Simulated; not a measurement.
# How the vibrations of MgBr2 change with volume

Method: DFT PBEsol, scalar-relativistic, plane waves, PAW. Settings: 420 eV plane-wave cutoff, Γ-centred 9×9×4 mesh, fixed occupations. No spin polarisation. Phonons by linear response, acoustic sum rule imposed.

The cell, relaxed at this level:
```cif
data_structure
_symmetry_space_group_name_H-M 'P-3m1'
_symmetry_Int_Tables_number 164
_cell_length_a 3.8188
_cell_length_b 3.8188
_cell_length_c 6.5976
_cell_angle_alpha 90.000
_cell_angle_beta 90.000
_cell_angle_gamma 120.000
_cell_volume 83.32
loop_
_atom_site_label
_atom_site_type_symbol
_atom_site_symmetry_multiplicity
_atom_site_Wyckoff_symbol
_atom_site_fract_x
_atom_site_fract_y
_atom_site_fract_z
_atom_site_occupancy
Mg1 Mg 1 a 0.00000 0.00000 0.00000 1
Br1 Br 2 d 0.33333 0.66667 0.22786 1
```

The crystal is built of layers and no dispersion correction was added, so the binding between them is poorly described, and with it their spacing and whatever depends on it.

Cells at 0.98 and 1.02 times the equilibrium volume were relaxed in shape and atoms as far as symmetry leaves them free; γ = −d ln ν / d ln V, modes matched by rank.

**Question.** Give the optical frequencies at Γ without the LO field (cm⁻¹) at the three volumes and the mode Grüneisen parameters.

**Answer.**
```csv
0.98 V,V,1.02 V,γ,degeneracy
92,91,91,0.32,2
144,143,142,0.33,1
208,206,206,0.22,2
306,307,308,-0.10,1
```

**Question.** What pressures hold the two strained cells, and what bulk modulus follows?

**Answer.** 0.13 GPa at 0.98 V and -0.07 GPa at 1.02 V, so B = −dP/d ln V ≈ 5 GPa.

**Question.** How does the gap respond?

**Answer.** It is 4.40, 4.41 and 4.42 eV at 0.98, 1 and 1.02 V: dE_g/d ln V = 0.6 eV.

**Question.** And the dielectric constants (a third of the trace)?

**Answer.** ε∞: 3.36, 3.30, 3.23; ε0: 6.0, 5.9, 5.8, in order of rising volume.

Wall time of the runs, where recorded: PBEsol cell relaxation (3 atoms), 5.9 s; PBEsol fixed-volume relaxation (2 runs, 3 atoms), 14 to 17 s each; PBEsol phonon run (3 runs), 99 s to 1.7 min each. They ran on one thread (processor not recorded). Each time covers all that its run computed. The program was a development build.
